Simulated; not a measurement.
## Zn₃S₂O₉: ¹⁷O NMR of the central transition

Cell: a structure deposited in the COD, its atoms then relaxed with PBE in this cell.

Space group P2_1/m (No. 11); a = 7.3649, b = 6.6900, c = 7.8510 Å, β = 117.21°.

| site | Wyckoff | site symmetry | x | y | z |
| --- | --- | --- | --- | --- | --- |
| Zn1 | 2a | -1 | 0.0000 | 0.5000 | 0.0000 |
| Zn3 | 2e | m | 0.1235 | 0.7500 | 0.7436 |
| Zn5 | 2e | m | 0.3871 | 0.7500 | 0.2330 |
| S7 | 2e | m | 0.5446 | 0.7500 | 0.7048 |
| S9 | 2e | m | 0.8396 | 0.7500 | 0.2920 |
| O11 | 2e | m | 0.1194 | 0.2500 | 0.5043 |
| O13 | 2e | m | 0.1237 | 0.7500 | 0.9959 |
| O15 | 2e | m | 0.5964 | 0.2500 | 0.2085 |
| O17 | 2e | m | 0.5796 | 0.2500 | 0.5053 |
| O19 | 4f | 1 | 0.3202 | 0.0699 | 0.2277 |
| O23 | 4f | 1 | 0.0695 | 0.0703 | 0.7531 |
| O27 | 2e | m | 0.6150 | 0.7500 | 0.1726 |

One atom of each set is listed.

Level of theory: DFT, PBE, plane waves and PAW, scalar-relativistic, 420 eV cutoff, Γ-centred 4×4×3 k-points, Fermi–Dirac smearing 0.02 eV.

¹⁷O has I = 5/2 and Q = -25.58 mb (Pyykkö 2018); at 23.5 T its Larmor frequency is ν₀ = 135.7 MHz. Only the quadrupole interaction is simulated: positions count from each site's isotropic chemical shift, and J coupling is left out, as are shift anisotropy and dipolar coupling, which fast spinning averages.

**Question.** What does the ¹⁷O spectrum (fast magic-angle spinning) show for each site?

**Answer.** 

| site | first shell | C_Q (MHz) | η | P_Q (MHz) | δ_QIS (ppm) | breadth (kHz) |
| --- | --- | --- | --- | --- | --- | --- |
| O11 | 1 S at 1.49 Å, 1 Zn at 1.95 Å, angle 136° | -8.86 | 0.23 | 8.94 | -26.1 | 8.03 |
| O13 | 4 Zn at 1.91–1.98 Å | 1.17 | 0.02 | 1.17 | -0.448 | 0.131 |
| O15 | 1 S at 1.48 Å, 1 Zn at 1.92 Å, angle 146° | -9.42 | 0.06 | 9.43 | -29.0 | 8.57 |
| O17 | 1 S at 1.48 Å, 1 Zn at 1.95 Å, angle 153° | -9.36 | 0.07 | 9.37 | -28.6 | 8.50 |
| O19 | 1 S at 1.50 Å, 2 Zn at 2.19–2.26 Å | -8.92 | 0.28 | 9.04 | -26.6 | 8.26 |
| O23 | 1 S at 1.49 Å, 2 Zn at 2.19–2.27 Å | -8.76 | 0.24 | 8.85 | -25.5 | 7.87 |
| O27 | 1 S at 1.48 Å, 1 Zn at 1.94 Å, angle 133° | -8.97 | 0.19 | 9.02 | -26.5 | 8.12 |

δ_QIS = −(ν_Q²/30ν₀²)[I(I+1) − 3/4](1 + η²/3) × 10⁶ ppm with ν_Q = 3|C_Q|/[2I(2I−1)]; it falls as 1/B₀² in ppm, and the breadth as 1/B₀ in kHz.

At O11, O15, O17 and O27 V_zz points along the shorter of its two bonds, to S (within 9°) in each case. At O19 and O23 V_zz points along its shortest bond, to S (within 3°) in each case.

The relaxation (24 steps) took 16 min of wall time (16 min of CPU time) and 1.2 GiB at its peak, on 1 thread of Intel Xeon Platinum 8488C (Sapphire Rapids) (x86_64; 2 cores open to the job, memory cap 3.0 GiB, no GPU), a shared host with a load of 0.3 a core.
